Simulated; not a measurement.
## Property card for AlClO

Method: DFT r2SCAN, scalar-relativistic, plane waves, PAW.

Cutoff 500 eV; k points 8×6×4 on the computed 6-atom cell (Γ-centred); Gaussian smearing, width 0.02 eV; no spin polarisation.

The structure is relaxed at this level of theory with its symmetry kept. Whether it is the stable form of this composition wasn't checked.

```
Al Cl O
1.0
     3.14846    0.00000    0.00000
     0.00000    3.61974    0.00000
     0.00000    0.00000    8.08431
Al Cl O
2 2 2
Direct
  0.00000 0.50000 0.10165
  0.50000 0.00000 0.89835
  0.50000 0.50000 0.30878
  0.00000 0.00000 0.69122
  0.50000 0.50000 0.95246
  0.00000 0.00000 0.04754
```

```
Space group                                                                                                                                 : Pmmn (No. 59)
Volume per atom                                                                                                                             : 15.36 Å³
Formation energy from the elements' standard states (uncorrected)                                                                           : -2.631 eV/atom
Generalised Kohn–Sham band gap                                                                                                              : 6.62 eV, indirect from (0.443, 0.000, -0.500) to Γ
Löwdin character of the top 1 eV of the valence band                                                                                        : Cl 3p 77 %, O 2p 20 %
Löwdin character of the lowest 1 eV of the conduction band                                                                                  : Al 3s 48 %, O 2s 15 %, Al 3p 11 %, Cl 3p 11 %, Cl 3s 8 %, unprojected 5 %
Electron masses at the edge by Cartesian direction of the standard setting (m_e; degenerate bands sorted by energy; no spin-orbit coupling) : x: 0.34; y: 0.46; z: 0.41
Hole masses at the edge by Cartesian direction of the standard setting (m_e; degenerate bands sorted by energy; no spin-orbit coupling)     : x: 2.6; y: 0.82; z: 13
Bader charges (e)                                                                                                                           : Al (2 in the cell) 2.56, Cl (2 in the cell) -0.83, O (2 in the cell) -1.73
```

Each cell of AlClO holds layers, and where no dispersion correction was added their binding is poorly described.

Cost: 8 runs of about 11 core-minutes in all, on Arm Neoverse V1 (shared hosts).